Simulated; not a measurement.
CaRh₂O₄, one structure, two calculations

Cell: a structure deposited in the COD, ions relaxed with PBE at fixed cell.

```cif
data_CaRh2O4
_symmetry_space_group_name_H-M 'Pnma'
_symmetry_Int_Tables_number 62
_cell_length_a 9.0354
_cell_length_b 3.0340
_cell_length_c 10.7062
_cell_angle_alpha 90.000
_cell_angle_beta 90.000
_cell_angle_gamma 90.000
loop_
_atom_site_label
_atom_site_type_symbol
_atom_site_symmetry_multiplicity
_atom_site_Wyckoff_symbol
_atom_site_fract_x
_atom_site_fract_y
_atom_site_fract_z
Ca Ca 4 c 0.2350 0.2500 0.3387
Rh5 Rh 4 c 0.0919 0.2500 0.5983
Rh9 Rh 4 c 0.0532 0.2500 0.1165
O13 O 4 c 0.3056 0.2500 0.6682
O17 O 4 c 0.3815 0.2500 0.9700
O21 O 4 c 0.4556 0.2500 0.2139
O25 O 4 c 0.0906 0.2500 0.9273
```

One atom of each set is listed.

First run. Method: Kohn–Sham DFT, PBE, plane waves and PAW, scalar-relativistic, 420 eV cutoff, Γ-centred 3×7×2 k-points, Fermi–Dirac smearing 0.02 eV.

```
site  V_zz (10²¹ V/m²)     η
  Ca             -1.24  0.14
 Rh5              3.01  0.87
 Rh9             -2.03  0.02
 O13             -7.15  0.40
 O17             -4.00  0.45
 O21            -12.71  0.33
 O25             -3.62  0.16
```

Second run. The same atoms and settings, except that the functional is r2SCAN and the cutoff is 500 eV.

Question: What does the second run give?

Answer: 

| site | V_zz | η | change of V_zz |
| --- | --- | --- | --- |
| Ca | -1.30 | 0.27 | -0.06 |
| Rh5 | 2.78 | 0.79 | -0.23 |
| Rh9 | -2.15 | 0.00 | -0.12 |
| O13 | -7.14 | 0.40 | +0.01 |
| O17 | -4.21 | 0.47 | -0.21 |
| O21 | -12.70 | 0.32 | +0.01 |
| O25 | -3.87 | 0.16 | -0.25 |

The largest change of V_zz is on O25, from -3.62 to -3.87. In per cent, |V_zz| changes by +5 on Ca, -8 to +6 on Rh, 0 to +7 on O (all sites that start above 0.5).

With these PAW files V_zz is typically within 2 to 3 % of all-electron values, but misses above 10 % occur on Rh.
For the first run: At this cell the PBE pressure is 13 GPa (principal stresses up to 17 GPa in size), so with PBE the cell would grow if it were relaxed. The entry's cell may itself be off. Without spin–orbit coupling (the program notes it for Rh) the gradients can shift by some per cent, and by up to a factor of two, as the program warns.
For the second run: At this cell the r2SCAN pressure is 7 GPa (principal stresses up to 12 GPa in size), so with r2SCAN the cell would grow if it were relaxed. Without spin–orbit coupling (the program notes it for Rh) the gradients can shift by some per cent, and by up to a factor of two, as the program warns.

Cost: of two timed runs behind this (inputs of 28 atoms), the shorter needed 2.7 min of wall time and the longer 5.1 min, on one thread of Arm Neoverse V1. Launch command: `dft run input.yaml --threads 1 --pin off --max-ram 3072MiB --backend cpu --events-out ev --progress --plain --runs-dir out`. The hosts were shared with other jobs. The program was a development build.
